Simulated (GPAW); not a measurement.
Runs of GPAW 26.7.0 on CuAu3. Symmetry: Pm-3m, No. 221, cubic system. Conventional cell: a = 3.980 Å, b = 3.980 Å, c = 3.980 Å, α = 90.00°, β = 90.00°, γ = 90.00°. Around Au (site symmetry 4/mmm) lie 8 Au at 2.81 Å and 4 Cu at 2.81 Å. Around Cu (site symmetry m-3m) lie 12 Au at 2.81 Å. 

```tsv
level	gap on the mesh (eV)	pressure (GPa)	relaxed volume (Å³/atom)
PBEsol+D3(BJ)+ATM	none	0.1	15.53
PBEsol	none	0.0	(a)
PBEsol+D4	none	0.0	15.63
PBEsol+D3(BJ)	none	0.2	(b)
PBEsol+D3	none	0.1	15.51
```

Alike in all rows: task relaxation of cell and atoms; potentials or basis PAW data sets generated in the run's folder for this functional, pw; no spin polarisation; cell relaxed; k mesh 7 × 7 × 7; cutoff (eV) 600; smearing fermi-dirac 0.05 eV.

Problem. Estimate the missing entries.

Solution. (a) 15.92; (b) 15.38.

Caveats: with these Cu and Au data sets, volumes or pressures lay over 1.5 % or 2 GPa off other programs in two to four cells of ten; the real-space grid changes only in steps as the cell moves; pairwise dispersion overbinds metals, which lowers pressure and volume (some runs).

A k mesh can miss the band edges, and the runs leave out spin-orbit coupling on Au.

A gap of «none» marks a metal or a gap under the smearing width.

Cost: 5 timed runs behind this (inputs of 4 atoms) needed 1.8 to 1.9 min of wall time each (median 1.8 min), on one thread of Arm Neoverse V2. Among them: PBEsol cell relaxation, 1.8 min; PBEsol+D3 cell relaxation, 1.8 min; PBEsol+D4 cell relaxation, 1.8 min; PBEsol+D3(BJ) cell relaxation, 1.9 min. Each time covers all that its run computed. The hosts were shared with other jobs.
